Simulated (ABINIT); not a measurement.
# InAs (P6_3mc) in ABINIT: further runs, part 2 of 2

ABINIT 10.8.3 (patched build). Earlier steps stand in the parts before.

**3. Single point, LDA**

The input, run.abi:

```
pp_dirpath "./"
pseudos "In.upf, As.upf"

acell 3*1.0
rprim
     8.1473646477     0.0000000000     0.0000000000
    -4.0736823240     7.0558247588     0.0000000000
     0.0000000000     0.0000000000    13.3958633024
ntypat 2
znucl 49 33
natom 4
typat 1 1 2 2
xred
     0.3333333333     0.6666666667     0.0005881400
     0.6666666667     0.3333333333     0.5005881400
     0.3333333333     0.6666666667     0.3749118600
     0.6666666667     0.3333333333     0.8749118600

ecut 34.0

kptopt 1
ngkpt 5 5 3
nshiftk 1
shiftk 0.0 0.0 0.0

ixc 7

nband 34
occopt 3
tsmear 0.00183747

nstep 100
tolvrs 1.0e-10

iomode 3
prtwf 0
prteig 0
prtebands 0
prtden 1
prtvha 1
prtvclmb 1
prtpot 1
prtelf 1
```

Potentials or basis: PseudoDojo NC SR LDA v0.4.1 standard.

Run with:

```bash
$ abinit run.abi > log 2>&1
```

run.abo:

```text
.Version 10.8.3 of ABINIT
 Symmetries : space group P6_3 m c (#186); Bravais hP (primitive hexag.)
================================================================================
 Values of the parameters that define the memory need of the present run
     intxc =       0    ionmov =       0      iscf =       7    lmnmax =       6
     lnmax =       6     mgfft =      72  mpssoang =       3    mqgrid =    3517
     natom =       4  nloc_mem =       1    nspden =       1   nspinor =       1
    nsppol =       1      nsym =      12    n1xccc =    2501    ntypat =       2
    occopt =       3   xclevel =       1
       mpw =        7299          nfft =      145800          nkpt =          10
================================================================================
================================================================================

--------------------------------------------------------------------------------
------------- Echo of variables that govern the present computation ------------
--------------------------------------------------------------------------------
 -outvars: echo values of preprocessed input variables --------
            acell      1.0000000000E+00  1.0000000000E+00  1.0000000000E+00 Bohr
              amu      1.14820000E+02  7.49215900E+01
             ecut      3.40000000E+01 Hartree
              ixc           7
         kptrlatt        5    0    0      0    5    0      0    0    3
          kptrlen      4.01875899E+01
            natom           4
            nband          34
            ngfft          45      45      72
             nkpt          10
            nstep         100
             nsym          12
           ntypat           2
           occopt           3
        prtebands           0
           prteig           0
           prtelf           1
           prtpot           1
         prtvclmb           1
           prtvha           1
            prtwf           0
            rprim      8.1473646477E+00  0.0000000000E+00  0.0000000000E+00
                      -4.0736823240E+00  7.0558247588E+00  0.0000000000E+00
                       0.0000000000E+00  0.0000000000E+00  1.3395863302E+01
          spgroup         186
           tolvrs      1.00000000E-10
           tsmear      1.83747000E-03 Hartree
            typat      1  1  2  2
           xangst     -5.2917570208E-11  2.4891877760E+00  4.1691983482E-03
                       2.1556998488E+00  1.2445938880E+00  3.5485619859E+00
                      -5.2917570208E-11  2.4891877760E+00  2.6576697851E+00
                       2.1556998488E+00  1.2445938880E+00  6.2020625727E+00
            xcart     -9.9999714941E-11  4.7038831725E+00  7.8786430427E-03
                       4.0736823238E+00  2.3519415863E+00  6.7058102942E+00
                      -9.9999714941E-11  4.7038831725E+00  5.0222680270E+00
                       4.0736823238E+00  2.3519415863E+00  1.1720199678E+01
             xred      3.3333333333E-01  6.6666666667E-01  5.8814000000E-04
                       6.6666666667E-01  3.3333333333E-01  5.0058814000E-01
                       3.3333333333E-01  6.6666666667E-01  3.7491186000E-01
                       6.6666666667E-01  3.3333333333E-01  8.7491186000E-01
            znucl       49.00000   33.00000

================================================================================

 chkinp: Checking input parameters for consistency.

================================================================================
== DATASET  1 ==================================================================

--- !DatasetInfo
iteration_state: {dtset: 1, }
[... 112 lines left out ...]
    2        2.00000          9.90857316
    3        2.00000         12.36712301
    4        2.00000         12.36712301
================================================================================

 ----iterations are completed or convergence reached----

 Mean square residual over all n,k,spin=   16.971E-09; max=  48.464E-07
 reduced coordinates (array xred) for    4 atoms
       0.333333333333      0.666666666667      0.000588140000
       0.666666666667      0.333333333333      0.500588140000
       0.333333333333      0.666666666667      0.374911860000
       0.666666666667      0.333333333333      0.874911860000
 rms dE/dt=  1.9997E-03; max dE/dt=  3.4633E-03; dE/dt below (all hartree)
    1       0.000000000000      0.000000000000     -0.003463991245
    2       0.000000000000      0.000000000000     -0.003463991245
    3       0.000000000000     -0.000000000000      0.003463309612
    4      -0.000000000000      0.000000000000      0.003463309612

 cartesian coordinates (angstrom) at end:
    1     -0.00000000005292     2.48918777596605     0.00416919834819
    2      2.15569984875088     1.24459388798302     3.54856198594458
    3     -0.00000000005292     2.48918777596605     2.65766978513669
    4      2.15569984875088     1.24459388798302     6.20206257273307

 cartesian forces (hartree/bohr) at end:
    1      0.00000000000000    -0.00000000000000     0.00025856119538
    2      0.00000000000000     0.00000000000000     0.00025856119538
    3     -0.00000000000000     0.00000000000000    -0.00025856119538
    4      0.00000000000000    -0.00000000000000    -0.00025856119538
 frms,max,avg= 1.4928038E-04 2.5856120E-04   0.000E+00  0.000E+00  2.544E-08 h/b

 cartesian forces (eV/Angstrom) at end:
    1      0.00000000000000    -0.00000000000000     0.01329575124477
    2      0.00000000000000     0.00000000000000     0.01329575124477
    3     -0.00000000000000     0.00000000000000    -0.01329575124477
    4      0.00000000000000    -0.00000000000000    -0.01329575124477
 frms,max,avg= 7.6763056E-03 1.3295751E-02   0.000E+00  0.000E+00  1.308E-06 e/A
 length scales=  1.000000000000  1.000000000000  1.000000000000 bohr
              =  0.529177210544  0.529177210544  0.529177210544 angstroms
 Fermi (or HOMO) energy (hartree) =   0.13466   Average Vxc (hartree)=  -0.35912
 Eigenvalues (hartree) for nkpt=  10  k points:
 kpt#   1, nband= 34, wtk=  0.01333, kpt=  0.0000  0.0000  0.0000 (reduced coord)
  -1.16007   -1.16003   -1.15991   -1.15991   -1.15988   -1.15988   -1.15960   -1.15960
  -1.15960   -1.15960   -0.39788   -0.39373   -0.39356   -0.39356   -0.39290   -0.39290
  -0.38993   -0.38993   -0.38917   -0.38917   -0.29928   -0.24880   -0.07695    0.09693
   0.09693    0.11260    0.13036    0.13430    0.13430    0.15263    0.26876    0.26876
   0.27936    0.32580
      occupation numbers for kpt#   1
   2.00000    2.00000    2.00000    2.00000    2.00000    2.00000    2.00000    2.00000
   2.00000    2.00000    2.00000    2.00000    2.00000    2.00000    2.00000    2.00000
   2.00000    2.00000    2.00000    2.00000    2.00000    2.00000    2.00000    2.00000
   2.00000    1.99999    1.82441    1.09790    1.09790    0.00011    0.00000    0.00000
   0.00000    0.00000
 prteigrs : prtvol=0 or 1, do not print more k-points.

--- !EnergyTerms
iteration_state     : {dtset: 1, }
comment             : Components of total free energy in Hartree
kinetic             :  2.35344230319761E+02
hartree             :  1.06072021646608E+02
xc                  : -8.61749552984047E+01
Ewald energy        : -1.83252608159164E+02
psp_core            :  7.75089779552477E+00
local_psp           : -2.93028328048092E+02
non_local_psp       : -1.31168398270394E+02
internal            : -3.44457140014160E+02
'-kT*entropy'       : -8.58620543677665E-05
total_energy        : -3.44457225876215E+02
total_energy_eV     : -9.37315861853680E+03
band_energy         : -3.17145830598868E+01
...

 Cartesian components of stress tensor (hartree/bohr^3)
  sigma(1 1)=  3.53487886E-04  sigma(3 2)=  0.00000000E+00
  sigma(2 2)=  3.53487886E-04  sigma(3 1)=  0.00000000E+00
  sigma(3 3)=  3.59658066E-04  sigma(2 1)=  2.21488232E-13

-Cartesian components of stress tensor (GPa)         [Pressure= -1.0460E+01 GPa]
- sigma(1 1)=  1.03999727E+01  sigma(3 2)=  0.00000000E+00
- sigma(2 2)=  1.03999727E+01  sigma(3 1)=  0.00000000E+00
- sigma(3 3)=  1.05815056E+01  sigma(2 1)=  6.51640877E-09

== END DATASET(S) ==============================================================
================================================================================

 -outvars: echo values of variables after computation  --------
            acell      1.0000000000E+00  1.0000000000E+00  1.0000000000E+00 Bohr
           etotal     -3.4445722588E+02
            fcart      2.6439422705E-28 -7.6324039079E-28  2.5856119538E-04
                       2.6439422705E-28  4.5794423448E-28  2.5856119538E-04
                      -1.3219711353E-27  1.0685365471E-27 -2.5856119538E-04
                       7.9318268115E-28 -7.6324039078E-28 -2.5856119538E-04
            rprim      8.1473646477E+00  0.0000000000E+00  0.0000000000E+00
                      -4.0736823240E+00  7.0558247588E+00  0.0000000000E+00
                       0.0000000000E+00  0.0000000000E+00  1.3395863302E+01
           strten      3.5348788599E-04  3.5348788600E-04  3.5965806572E-04
                       0.0000000000E+00  0.0000000000E+00  2.2148823236E-13
           xangst     -5.2917570208E-11  2.4891877760E+00  4.1691983482E-03
                       2.1556998488E+00  1.2445938880E+00  3.5485619859E+00
                      -5.2917570208E-11  2.4891877760E+00  2.6576697851E+00
                       2.1556998488E+00  1.2445938880E+00  6.2020625727E+00
             xred      3.3333333333E-01  6.6666666667E-01  5.8814000000E-04
                       6.6666666667E-01  3.3333333333E-01  5.0058814000E-01
                       3.3333333333E-01  6.6666666667E-01  3.7491186000E-01
                       6.6666666667E-01  3.3333333333E-01  8.7491186000E-01
 Calculation completed.
```

Hardware: 1 thread of Intel Xeon at 2.50GHz (Skylake/Cascade Lake), shared host.

What came out:

```yaml
Free_energy: -9373.1586 eV
Largest_force: 0.013 eV/Å
Band_gap_on_the_k_mesh: none (metal or under the smearing width)
Valence_electrons_inside_the_program's_atomic_spheres: In 9.91; As 12.37
```

Forces in eV/Å, atoms in the order of the input:
```
In   0.000  0.000  0.013
In   0.000  0.000  0.013
As   0.000  0.000 -0.013
As   0.000  0.000 -0.013
```

Caveat: the cutoff is too short for stress, so the log's stress isn't used; this crystal is a semiconductor, whose small gap the functional closes, so the metal is an error of the method.

**4. Single point, LDA**

The input, run.abi:

```
# Pseudopotentials
pp_dirpath "./"
pseudos "In.upf, As.upf"

# Structure
acell 4.3113997005 4.3113997005 7.08878558 Angstrom
rprim
     1.0000000000     0.0000000000     0.0000000000
    -0.5000000000     0.8660254038     0.0000000000
     0.0000000000     0.0000000000     1.0000000000
ntypat 2
znucl 49 33
natom 4
typat 1 1 2 2
xred
     0.3333333333     0.6666666667     0.0005881400
     0.6666666667     0.3333333333     0.5005881400
     0.3333333333     0.6666666667     0.3749118600
     0.6666666667     0.3333333333     0.8749118600

# Plane-wave basis
ecut 34.0

# k points
kptopt 1
ngkpt 5 5 3
nshiftk 1
shiftk 0.0 0.0 0.0

# Exchange and correlation
ixc 7

# Bands and occupations
nband 34
occopt 3
tsmear 0.00183747

# SCF cycle
nstep 100
tolvrs 1.0e-10

# Output
iomode 3
prtwf 0
prtden 0
prteig 0
prtebands 0
enunit 2
```

Run with:

```bash
$ abinit run.abi > log 2>&1
```

It converged, with:

| Item | Value |
| --- | --- |
| Free energy | -9373.1586 eV |
| Largest force | 0.013 eV/Å |
| Band gap on the k mesh | none (metal or under the smearing width) |
| Valence electrons inside the program's atomic spheres | In 9.91; As 12.37 |

Forces in eV/Å, atoms in the order of the input:
```
In   0.000  0.000  0.013
In   0.000  0.000  0.013
As   0.000  0.000 -0.013
As   0.000  0.000 -0.013
```

Levels at points of the mesh, in eV from the Fermi level:
| k point | band 26 | band 27 | band 28 | band 29 | band 30 | band 31 |
| --- | --- | --- | --- | --- | --- | --- |
| (0.00, 0.00, 0.00) | -0.60 | -0.12 | -0.01 | -0.01 | 0.49 | 3.65 |

Caveat: the cutoff is too short for stress, so the log's stress isn't used; this crystal is a semiconductor, whose small gap the functional closes, so the metal is an error of the method.
